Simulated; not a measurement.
BaMn2Sb2: a run of the program with trial settings.

```yaml
crystal:
  lattice:
    - [-2.265153, 2.265153, 6.471912]
    - [2.265153, -2.265153, 6.471912]
    - [2.265153, 2.265153, -6.471912]
  atoms:
    - { symbol: Ba, position: [0.0, 0.0, 0.0] }
    - { symbol: Mn, position: [0.75, 0.25, 0.5], spin: 3.97 }
    - { symbol: Mn, position: [0.25, 0.75, 0.5], spin: 3.97 }
    - { symbol: Sb, position: [0.636233, 0.636233, 0.0] }
    - { symbol: Sb, position: [0.363767, 0.363767, 0.0] }
basis:
  ecutwfc: 420
kpoints:
  mp_grid: { kspacing: 1.3 }
hamiltonian:
  xc: blyp
scf:
  occupations: { method: gaussian, width: 0.1 }
  lower_state_search: "off"
  convergence: { dr2_threshold: "1e-3 eV" }
output:
  forces: true
  stress: true
  eigenvalues: true
  populations: true
magnetization:
  spin_polarized: true
```

Command:

```bash
dft run input.yaml --threads 1 --pin off --max-ram 1331MiB --backend cpu --events-out ev --progress --plain --runs-dir out
```

Output, shortened (HF is the Harris–Foulkes energy, dr2 the density residual in eV):

```text
Pseudopotential: Mn, paw, valence charge 15, recommended cutoff 420 eV (normal)
Pseudopotential: Sb, paw, valence charge 15, recommended cutoff 420 eV (normal)
Crystal: 5 atoms, lattice volume = 132.827 Å³
Basis set: ecut = 420 eV, 2573 PW (Γ), FFT grids on a1+a3, a2+a3, a3, exchange–correlation on 64×64×100 points (8 copies of the dense FFT grid, shifted against one another)
Bands: 47, of which v1, the nominal top of the filled ones, is band 35 counted from 1 (34 counted from 0)
Symmetry: 16 space group operations
Space group: I4/mmm (ITA 139), of the structure as read, at distance tolerance 5.1e-5 Å
k-points: 4 of 8
PAW frozen core: Ba, regenerated for the run's functional, and the local potential with it (the file was generated under x = pbe(κ = 0.804, μ = 0.2195), c = pbe(β = 0.0667))
PAW frozen core: Mn, regenerated for the run's functional, and the local potential with it (the file was generated under x = pbe(κ = 0.804, μ = 0.2195), c = pbe(β = 0.0667))
PAW frozen core: Sb, regenerated for the run's functional, and the local potential with it (the file was generated under x = pbe(κ = 0.804, μ = 0.2195), c = pbe(β = 0.0667))
Initial density: superposition of atomic densities
Starting moments: Σ|m| = 7.94 μB on 2 of 5 sites
SCF iter   1: HF=-26787.008587 eV  Δρ=1.11e-1 (↑3.27e-2 ↓1.11e-1) dr2=3.49e1  dr2_m=2.43e0  M=4.503 μB ∫|m|=5.925 μB
spin=Collinear: Kerker preconditioning applied to the charge; magnetization (m = ρ↑ − ρ↓) channel mixes plain (no charge-response kernel on spin).
SCF iter   2: HF=-26785.280242 eV  Δρ=4.01e-2 (↑4.01e-2 ↓2.94e-2) dr2=8.06e0  dr2_m=6.76e-2  M=8.027 μB ∫|m|=8.314 μB
spin=Collinear: Resta preconditioning applied to the charge; magnetization (m = ρ↑ − ρ↓) channel mixes plain (no charge-response kernel on spin).
SCF iter   3: HF=-26784.356778 eV  Δρ=1.18e-2 (↑1.18e-2 ↓8.80e-3) dr2=7.15e-1  dr2_m=2.71e-2  M=7.551 μB ∫|m|=7.922 μB
SCF iter   4: HF=-26784.252697 eV  Δρ=1.01e-2 (↑6.42e-3 ↓1.01e-2) dr2=3.74e-1  dr2_m=3.51e-2  M=7.306 μB ∫|m|=7.723 μB
   ...
SCF iter   7: HF=-26784.191160 eV  Δρ=4.84e-4 (↑4.48e-4 ↓4.84e-4) dr2=1.47e-3  dr2_m=1.15e-4  M=7.370 μB ∫|m|=7.784 μB
SCF iter   8: HF=-26784.191842 eV  Δρ=9.38e-4 (↑5.03e-4 ↓9.38e-4) dr2=3.71e-3  dr2_m=8.06e-5  M=7.350 μB ∫|m|=7.767 μB  recentre
SCF iter   9: F=-26784.191593 eV  HF=-26784.191601 eV  Δρ=9.95e-5 (↑6.65e-5 ↓9.95e-5) dr2=2.89e-5  dr2_m=1.19e-6  M=7.372 μB ∫|m|=7.785 μB
solved again in the potential of the output density, not every published eigenvalue holds within its bar: in spin ↑, 53 eigenvalues moved, the lowest at band 0; the one that moved furthest (k=3, band 1), published at -69.647 eV, moved by -0.019 eV, against a bar of 0.010 eV; in spin ↓, 55 eigenvalues moved, the lowest at band 0 …
SCF 1 converged in 9 iterations: F = -26784.191593 eV  dr2 = 2.89e-5
SCF converged after 9 iterations
Magnetization: 7.3721 μB (38.6861 up, 31.3139 down)
Absolute magnetization: 7.7962 μB (∫|ρ↑−ρ↓|, with the PAW one-centre terms)
Per-site moments (μB) at R_I (Å): [(0.0377, 1.5083), (3.4727, 1.1144), (3.4727, 1.1144), (-0.0333, 1.1144), (-0.0333, 1.1144)]
Free energy (F): -26784.191593 eV
E sigma→0 (E₀):  -26784.176457 eV
Entropy (-TS):   -0.030273 eV (-6.055 meV/atom)
Fermi energy:    11.193551 eV
--- Forces (eV/Å), atoms counted from 1 ---
  atom   1  Ba     0.00000000     0.00000000     0.00000000
  atom   2  Mn     0.00000000     0.00000000     0.00000000
  atom   3  Mn     0.00000000    -0.00000000     0.00000000
  atom   4  Sb    -0.00000000    -0.00000000    -0.24298467
  atom   5  Sb     0.00000000    -0.00000000     0.24298467
--- Stress (GPa, compression-positive) ---
        1.644591      -0.000000       0.000000
       -0.000000       1.644591      -0.000000
        0.000000      -0.000000       4.981581
  P = ⅓ Tr σ = 2.7569 GPa (27.569 kbar)
```

These settings were drawn at random to show what each does; none of the numbers is a converged property of the crystal. Forces of this functional on these PAW sets can be off by 10 %.

Wall time of the runs with 5 atoms in the input: BLYP single point, 8.9 s; PBE single point, 26 s. They ran on one thread (processor not recorded). This isn't a like-for-like benchmark. The program was a development build.
